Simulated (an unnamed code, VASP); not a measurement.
## Two plane-wave programs on CsI

```
Cs I
1.0
     4.20136    0.00000    0.00000
     0.00000    4.20136    0.00000
     0.00000    0.00000    4.93204
Cs I
1 1
Cartesian
  0.0000 0.0000 0.0000
  2.1007 2.1007 2.4660
```

Change from the starting cell: strain -0.080 along x and y, +0.080 along z, atoms carried along.

Alike in both runs: task single point; functional LDA; k mesh 6 × 6 × 6; occupations gaussian, width 0.05 eV; no spin polarisation.

```csv
,VASP,unnamed code
version,VASP 6.6.1,unnamed code
potentials or method,"VASP PAW LDA potentials, release 64 (Cs_sv, I)","scalar-relativistic, plane waves, PAW"
plane-wave cutoff (eV),520,420
valence electrons in the cell,16,26
```

|  | VASP | unnamed code | unnamed code less VASP |
| --- | --- | --- | --- |
| gap on the k mesh at the Fermi level (eV) | 2.86 | 2.88 | +0.016 |
| least direct gap on the mesh (eV) | 2.98 | 3.00 | +0.013 |
| pressure (GPa) | -0.3 | -0.4 | -0.07 |
| largest component of the traceless stress (GPa) | 2.08 | 2.08 | +0.004 |

The two sets of potentials don't hold the same shells in valence.

Caveats: spin-orbit coupling is left out, which moves the levels of the heavy elements. A k mesh can miss the band edges.

Cost of the runs:

|  | VASP | unnamed code |
| --- | --- | --- |
| wall time | not given | 7.9 s |
| run on | 1 core | 1 thread |
| processor | Intel Xeon Platinum 8488C (Sapphire Rapids) | not recorded |
| launch command | `mpirun -np 1 vasp_std > vasp.out` | `dft run input.yaml --threads 1 --pin off --max-ram 1228MiB --backend cpu --events-out ev --progress --plain --runs-dir out` |

Each run was timed once on a shared host, so it is rough. A time includes anything else that the run computed. The unnamed code was a development build.
